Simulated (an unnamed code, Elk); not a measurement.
What spin–orbit coupling does to the bands of ScCu

```yaml
crystal:
  lattice:
    - [3.25600, 0.00000, 0.00000]
    - [0.00000, 3.25600, 0.00000]
    - [0.00000, 0.00000, 3.25600]
  atoms:
    - { symbol: Sc, position: [0.50000, 0.50000, 0.50000] }
    - { symbol: Cu, position: [0.00000, 0.00000, 0.00000] }
```

Atom numbers follow the list: Sc1, Cu2.

The conventional cell has a = 3.256 Å, b = 3.256 Å, c = 3.256 Å, α = 90.00°, β = 90.00°, γ = 90.00°. Sc (atom 1) is surrounded by 8 Cu at 2.82 Å. Cu (atom 2) is surrounded by 8 Sc at 2.82 Å.

The cell is COD entry 1523972, as deposited and not checked against the literature; nothing was relaxed.

Methods: DFT, PBE, all-electron APW+lo, Dirac cores, scalar-relativistic bands (Elk 11.2.3 with local patches); DFT, PBE, all-electron APW+lo, Dirac cores, scalar-relativistic bands with second-variational spin-orbit coupling (Elk 11.2.3 with local patches).

Settings: a Γ-centred 9×9×9 k mesh, Fermi–Dirac smearing of 0.0816 eV, R·Kmax = 8 on the mean sphere radius, lmax = 10, no spin polarisation; the unnamed code's LAPW agrees with Elk's plain run of this crystal in finding no gap (where the two part, Elk's levels and gaps are left out).

Levels between -8 and 5 eV, each run counted from its own valence-band top where it has a gap, else its Fermi level. Scalar levels are listed once for both spins; with the coupling every spinor state is counted. Levels near the edges of the range can cross them.

At Γ (0.000, 0.000, 0.000) the scalar-relativistic levels are -7.04, -3.74 (×2), -2.89 (×3), 0.59 (×2), 3.22 (×3). What are they with spin–orbit coupling?

-7.04 (×2), -3.77 (×4), -2.93 (×4), -2.78 (×2), 0.59 (×4), 3.21 (×4), 3.24 (×2).

At R (0.500, 0.500, 0.500) the scalar-relativistic levels are -3.36 (×3), -2.54 (×2), -1.39 (×3), 3.14, 3.95 (×2). What are they with spin–orbit coupling?

-3.43 (×4), -3.27 (×2), -2.52 (×4), -1.42 (×2), -1.37 (×4), 3.14 (×2), 3.95 (×4).

At X (0.000, 0.500, 0.000) the scalar-relativistic levels are -4.26, -3.33, -3.23, -3.00 (×2), -2.79, -2.01, 0.36, 1.45 (×2), 3.12, 4.28. What are they with spin–orbit coupling?

-4.26 (×2), -3.38 (×2), -3.23 (×2), -3.07 (×2), -2.95 (×2), -2.75 (×2), -2.00 (×2), 0.36 (×2), 1.44 (×2), 1.46 (×2), 3.12 (×2), 4.28 (×2).

Wall times with 2 atoms in the input: unnamed code, 19 s on one thread (processor not recorded). Time covers all that its run computed. Some hosts were shared with other jobs. The unnamed code was a development build.
